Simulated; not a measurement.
## Sr2ScTaO6: Electric field gradients

The cell is a Materials Project structure (computed, not necessarily an observed phase), taken as it stands.

Space group P2_1/c (No. 14); a = 5.7348, b = 5.7619, c = 9.9447 Å, β = 125.20°.

```
site  Wyckoff  site symmetry       x       y       z
  Sr       4e              1  0.7469  0.5243  0.7513
  Sc       2a             -1  0.0000  0.0000  0.0000
  Ta       2d             -1  0.5000  0.0000  0.5000
  O9       4e              1  0.8019  0.9884  0.7432
 O13       4e              1  0.7432  0.2870  0.9699
 O17       4e              1  0.6814  0.7732  0.9685
```

One atom of each set is listed.

Level of theory: DFT, r2SCAN, plane waves and PAW, scalar-relativistic, 500 eV cutoff, Γ-centred 5×4×3 k-points, Fermi–Dirac smearing 0.02 eV.

C_Q = eQV_zz/h, which is 24.18 MHz for Q = 1 b and V_zz = 10²¹ V/m²; η = (V_xx − V_yy)/V_zz.

⁸⁷Sr: I = 9/2, Q = 305.0 mb; ⁴⁵Sc: I = 7/2, Q = -220.0 mb; Ta-181: I = 7/2, Q = 3170 mb; O-17: I = 5/2, Q = -25.58 mb. Nuclear quadrupole moments: year-2017 set (Pyykkö).

| site | atoms | first shell | V_zz (10²¹ V/m²) | η | C_Q (MHz) |
| --- | --- | --- | --- | --- | --- |
| Sr | 4 | 12 O at 2.56–3.31 Å | -3.69 | 0.77 | -27.2 |
| Sc | 2 | 6 O at 2.12 Å | 0.23 | 0.46 | -1.25 |
| Ta | 2 | 6 O at 2.01 Å | 1.87 | 0.78 | 144 |
| O9 | 4 | 1 Ta at 2.01 Å, 1 Sc at 2.12 Å, angle 161°; also 4 Sr at 2.56–3.19 Å | -0.64 | 0.54 | 0.397 |
| O13 | 4 | 1 Ta at 2.01 Å, 1 Sc at 2.12 Å, angle 161°; also 4 Sr at 2.58–3.31 Å | -0.78 | 0.34 | 0.480 |
| O17 | 4 | 1 Ta at 2.01 Å, 1 Sc at 2.12 Å, angle 160°; also 4 Sr at 2.59–3.30 Å | -0.77 | 0.43 | 0.479 |

Without spin–orbit coupling the gradients at and beside Ta can be off by some per cent, at some sites by more. With these PAW files V_zz is typically within 2 to 3 % of all-electron values, but misses above 10 % occur on Ta.

Time and hardware: the run behind this (20 atoms in its input) took 2.1 min of wall time on one thread of Arm Neoverse V2. Command: `dft run input.yaml --threads 1 --pin off --max-ram 2560MiB --backend cpu --events-out ev --progress --plain --runs-dir out`. The host was shared, so the time is rough. The program was a development build.
